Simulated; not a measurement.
# ZrW2: one candidate structure, part 2 of 2

Where does ZrW2 go from the start given, structure reported for this formula (Fd-3m, No. 227)?

DFT PBE, scalar-relativistic, plane waves, PAW.

### 4 Variant: pseudopotentials.kind paw, pseudopotentials.source jth

input.yaml

```yaml
crystal:
  lattice:
    - [0.0, 3.8270613857, 3.8270613857]
    - [3.8270613857, 0.0, 3.8270613857]
    - [3.8270613857, 3.8270613857, 0.0]
  atoms:
    - { symbol: Zr, position: [0.5, 0.5, 0.5] }
    - { symbol: Zr, position: [0.75, 0.75, 0.75] }
    - { symbol: W, position: [0.125, 0.125, 0.125] }
    - { symbol: W, position: [0.625, 0.125, 0.125] }
    - { symbol: W, position: [0.125, 0.125, 0.625] }
    - { symbol: W, position: [0.125, 0.625, 0.125] }
basis:
  ecutwfc: 420
kpoints:
  mp_grid: { grid: [8, 8, 8] }
hamiltonian:
  xc: pbe
  pseudopotentials: { kind: paw, source: jth }
scf:
  occupations: { method: gaussian, width: 0.1 }
output:
  forces: true
  eigenvalues: true
  stress: true
```

The run is started by

```bash
dft run input.yaml --threads 1 --pin off --max-ram 2560MiB --backend cpu --events-out ev --progress --plain --runs-dir out
```

The log of the run, shortened:

```text
Warning: basis.ecutwfc = 420 eV is below the records' recommended 1290 eV, and the density's cutoff is lower with it unless basis.ecutrho_ratio is high enough to keep the records' density cutoff: compare with a run at a higher cutoff
Warning: <dir> the checks of this Zr dataset prove no rule for summing its radial tables, as where they were carried onto another mesh than they were made on, and Gregory's rule is taken, under which a leading mesh point left out moves its sums only by what lay on the interval it spanned. [...]
Warning: <dir> the checks of this W dataset prove no rule for summing its radial tables, as where they were carried onto another mesh than they were made on, and Gregory's rule is taken, under which a leading mesh point left out moves its sums only by what lay on the interval it spanned. [...]
Warning: RAYON_NUM_THREADS=1 ignored (pool sized by the plan → 1); use --threads N
[...]
Pseudopotentials: kind: paw
Pseudopotential: Zr, paw, valence charge 12, recommended cutoff 990 eV (normal), Zr.paw
Pseudopotential: W, paw, valence charge 14, recommended cutoff 1290 eV (normal), W.paw
Functional definition: PBE
[...]
Crystal: 6 atoms, lattice volume = 112.105 Å³
Basis set: ecut = 420 eV, 2133 PW (Γ), exchange–correlation on 80×80×80 points (8 copies of the dense FFT grid, shifted against one another)
Bands: 48, of which v1, the nominal top of the filled ones, is band 40 counted from 1 (39 counted from 0)
Symmetry: 48 space group operations
Space group: Fd-3m (ITA 227), of the structure as read, at distance tolerance 4.8e-5 Å
k-points: 29 of 512
[...]
SCF iter   1: F=—  HF=-49738.149330 eV  |F-HF|=—  |Δ(HF+E_count)|=         —  Δρ=8.46e-2  dr2=1.51e1  ethr=3.10e-3  ⟨swp⟩=4.8  Hψ=6372  notcnv=0
[...]
SCF iter   9: F=-49735.046111 eV  HF=-49735.046111 eV  |F-HF|=2.75e-9  |Δ(HF+E_count)|=   3.85e-9  Δρ=2.03e-6  dr2=6.26e-9  ethr=1.25e-10  ⟨swp⟩=10.8  Hψ=6244  notcnv=0
[...]
SCF converged after 9 iterations
Free energy (F): -49735.046111 eV
[...]
E sigma→0 (E₀):  -49735.039388 eV
Entropy (-TS):   -0.013445 eV (-2.241 meV/atom)
Fermi energy:    17.419937 eV
[...]
--- Forces (eV/Å), atoms counted from 1 ---
  atom   1  Zr     0.00000000     0.00000000    -0.00000000
  atom   2  Zr     0.00000000     0.00000000    -0.00000000
  atom   3  W     -0.00000000    -0.00000000     0.00000000
  atom   4  W      0.00000000    -0.00000000    -0.00000000
  atom   5  W      0.00000000     0.00000000    -0.00000000
  atom   6  W      0.00000000    -0.00000000    -0.00000000
[...]
--- Stress (GPa, compression-positive) ---
        0.226411       0.000000       0.000000
        0.000000       0.226411       0.000000
       -0.000000       0.000000       0.226411
  P = ⅓ Tr σ = 0.2264 GPa (2.264 kbar)
--- Band table (eV; the first three rows and the last of 29) ---
[...]
```

It took 11 s on 1 thread of Arm Neoverse V1, shared host; peak memory 0.4 GiB.

| run | ending | energy change | pressure (GPa) | gap (eV) | force (eV/Å) | cycles | time |
| --- | --- | --- | --- | --- | --- | --- | --- |
| step 3 | converged | - | 0.0 | 0.00 | 0.00 | - | 58 s |
| variant | converged | not comparable | 0.2 | 0.00 | 0.00 | 9 | 11 s |

A change of potentials puts the total energy on another scale; pressure, gap, moments and forces, where computed, barely move. The cutoff is far under what these potentials recommend, so these values carry a basis error that can be large.

### 5 Results

This closing draws on all 2 parts. Changes of volume or cell count from the first structure of part 1.

Formation energies count from the elements, computed with the same settings in runs not shown here.

```
                          quantity                                                                      value
               cell (conventional)  a = 7.654 Å, b = 7.654 Å, c = 7.654 Å, α = 90.00°, β = 90.00°, γ = 90.00°
                       space group                                                            Fd-3m (No. 227)
                            volume                                                              18.68 Å³/atom
                   gap on the mesh                                                               none (metal)
formation energy from the elements                                                             -0.145 eV/atom
```

**Reading.** The space group stayed Fd-3m, and from the first guess the volume went from 18.40 to 18.68 Å³/atom. With -0.14 eV/atom it lies under the elements, which doesn't yet make it stable against other compounds of them. Spin-orbit coupling is left out for W.
